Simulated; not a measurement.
# CsEuCl3 under changes of volume

One of the cells (35.091 Å³/atom); the others are scaled copies at fixed shape and fractional positions:

```
Eu Cs Cl
1.0
     5.58800    0.00000    0.00000
     0.00000    5.58800    0.00000
     0.00000    0.00000    5.61900
Eu Cs Cl
1 1 3
Cartesian
  2.7940 2.7940 2.8769
  0.0000 0.0000 0.0000
  2.7940 0.0000 2.8095
  0.0000 2.7940 2.8095
  2.7940 2.7940 5.4729
```

Measurements of this composition are mostly on another form, of space group No. 127.

| Property | Result |
| --- | --- |
| Program | unnamed code |
| Functional | PBE |
| Potentials or basis | built-in PAW |
| Cutoff | 420 eV (not typed: the program's choice for these potentials) |
| k mesh | 5 × 5 × 5 |
| Occupations | fermi-dirac, width 0.05 eV |
| Spin | collinear spin, ferromagnetic start |
| Starting moments | [7.0, 0.0, 0.0, 0.0, 0.0] μB |

| volume (Å³/atom) | energy over the lowest point (meV/atom) | pressure (GPa) | gap on the mesh (eV) | largest force (eV/Å) |
| --- | --- | --- | --- | --- |
| 32.986 | 39.33 | 3.3 | 0.67 | 1.606 |
| 33.688 | ? | ? | ? | ? |
| 34.390 | 16.61 | 2.0 | 0.63 | 1.370 |
| 35.091 | 9.24 | 1.4 | 0.61 | 1.262 |
| 35.793 | 4.15 | 0.9 | 0.60 | 1.162 |
| 36.495 | 1.15 | 0.5 | 0.59 | 1.067 |
| 37.197 | 0.00 | 0.1 | 0.59 | 0.978 |

Problem. What does the run at 33.688 Å³/atom give?

Solution. Energy over the lowest point 26.55 meV/atom; pressure 2.6 GPa; gap on the mesh 0.64 eV; largest force 1.484 eV/Å.

Worked out: A Birch-Murnaghan fit of order 3 (a polynomial in V^(-2/3)) to the other rows has its minimum at 37.31 Å³/atom, just outside them, with B0 = V·E''(V) = 20 GPa and B' = 4.5 at fixed shape and positions, which overstates the stiffness. It gives 26.55 meV/atom at 33.688 Å³/atom, against the run's 26.55, and -dE/dV = 2.6 GPa, against 2.6. A parabola through the other rows of the gap, of slope -1.05 eV per unit of ln V (its deformation potential) there, gives 0.65 eV, against the run's 0.64.

Energies are extrapolated to zero smearing.

Caveats: odd divisions of the mesh miss points on the zone boundary, where band edges often lie, so the gap on the mesh can be too wide; spin-orbit coupling is left out, which moves the levels of the heavy elements; a cell with one magnetic atom can't hold antiferromagnetic order, which such compounds often take; without U or exact exchange the f levels are misplaced, which can shift volumes; forces of over 1 eV/Å show positions far from the minimum, so gaps and moduli don't describe the material at rest (some runs).

A mesh can miss the band edges.

Timing: 7 timed runs behind this (PBE single point; inputs of 5 atoms) needed 16 to 19 s of wall time each (median 17 s), on 2 threads of Arm Neoverse V2. Launch command: `dft run input.yaml --threads 2 --pin off --max-ram 5120MiB --backend cpu --events-out ev --progress --plain --runs-dir out`. The hosts were shared, so the times are rough. The program was a development build.
